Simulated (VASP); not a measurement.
ThP under changes of volume

One of the cells (25.187 Å³/atom); the others are scaled copies at fixed shape and fractional positions:

```
CELL_PARAMETERS angstrom
0.00000 2.93129 2.93129
2.93129 0.00000 2.93129
2.93129 2.93129 0.00000
ATOMIC_POSITIONS crystal
Th 0.50000 0.50000 0.50000
P 0.00000 0.00000 0.00000
```

```yaml
Program: VASP 6.6.1
Functional: PBE
Potentials_or_basis: VASP PAW PBE potentials, release 64 (Th, P)
Cutoff: 520 eV
k_mesh: 8 × 8 × 8
Occupations: fermi-dirac, width 0.05 eV
Spin: no spin polarisation
```

```csv
volume (Å³/atom),energy over the lowest point (meV/atom),pressure (GPa)
23.705,31.23,7.4
24.199,12.79,4.6
25.187,0.00,-0.3
25.681,4.09,-2.4
26.175,?,?
```

Q: What does the run at 26.175 Å³/atom give?

A: Energy over the lowest point 14.27 meV/atom; pressure -4.2 GPa.

Worked out: A Birch-Murnaghan fit of order 2 (a polynomial in V^(-2/3)) to the other rows has its minimum at 25.13 Å³/atom with B0 = V·E''(V) = 113 GPa. It gives 14.36 meV/atom at 26.175 Å³/atom, against the run's 14.27, and -dE/dV = -4.3 GPa, against -4.2.

Energies are extrapolated to zero smearing.

Timing: 5 timed runs behind this (PBE equation of state; inputs of 2 atoms) took 54 to 63 s of wall time each (median 56 s), on one MPI rank of AMD EPYC 7R43 (Zen 3). Launch command: `mpirun -np 1 vasp_std > vasp.out`. The hosts were shared with other jobs, which can slow a run.
